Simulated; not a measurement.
Runs of the program on TiAl. It takes space group Pm-3m (No. 221, cubic). Conventional cell: a = 3.179 Å, b = 3.179 Å, c = 3.179 Å, α = 90.00°, β = 90.00°, γ = 90.00°. Ti (site symmetry m-3m) is surrounded by 8 Al at 2.75 Å. Al (site symmetry m-3m) is surrounded by 8 Ti at 2.75 Å. The cell comes from a database or a generator and needn't be the stable form of this composition.

```tsv
task	level	cell	smearing	gap on the mesh (eV)	pressure (GPa)	relaxed volume (Å³/atom)
single point	PBE	as given	gaussian 0.019 eV	none	0.7	-
single point	PBE	as given	gaussian 0.023 eV	none	0.7	-
relaxation of cell and atoms	PBE+D4	relaxed	fermi-dirac 0.05 eV	none	0.0	15.78
relaxation of cell and atoms	PBEsol+D4	relaxed	fermi-dirac 0.05 eV	none	0.0	15.51
relaxation of cell and atoms	RPBE+D3(BJ)	relaxed	fermi-dirac 0.05 eV	none	0.0	(b)
single point	PBE	as given	gaussian 0.02 eV	none	0.7	-
single point	PBE	as given	gaussian 0.025 eV	none	0.7	-
single point	PBE	as given	gaussian 0.024 eV	none	0.7	-
relaxation of cell and atoms	PBE+D3(BJ)	relaxed	fermi-dirac 0.05 eV	none	0.0	(a)
single point	PBE	as given	gaussian 0.017 eV	none	0.7	-
single point	PBE	as given	gaussian 0.022 eV	none	0.7	-
relaxation of cell and atoms	PBEsol+D3(BJ)	relaxed	fermi-dirac 0.05 eV	none	0.0	15.09
```

Alike in all rows: potentials or basis built-in PAW; no spin polarisation; k mesh 8 × 8 × 8; cutoff (eV) 420.

Task: Fill in the values left out.

Result: (a) 15.48; (b) 12.90.

Caveats: the plane-wave basis is chosen anew once the cell has moved, so the energies of steps on either side of that aren't comparable (some runs); pairwise dispersion overbinds metals, which lowers pressure and volume (some runs); the PAW data sets come from PBE, with cores solved anew for the run's functional, which leaves a small shift of forces and pressure (some runs); the volume moved by over 15 % (some runs).

A gap of «none» marks a metal or a gap under the smearing width.

Wall times with 2 atoms in the input: PBE single point (7 runs), 0.54 to 0.68 s each; PBE+D4 cell relaxation, 2.7 s; PBE+D3(BJ) cell relaxation, 2.9 s; PBEsol+D3(BJ) cell relaxation, 3.4 s; RPBE+D3(BJ) cell relaxation, 3.9 s; PBEsol+D4 cell relaxation, 4 s. They ran on 2 threads of Arm Neoverse V1 or Arm Neoverse V2. Launch command: `dft run input.yaml --threads 2 --pin off --max-ram 5632MiB --backend cpu --events-out ev --progress --plain --runs-dir out`. The times give a sense of scale, and aren't a controlled comparison. The hosts were shared, and the program was a development build.
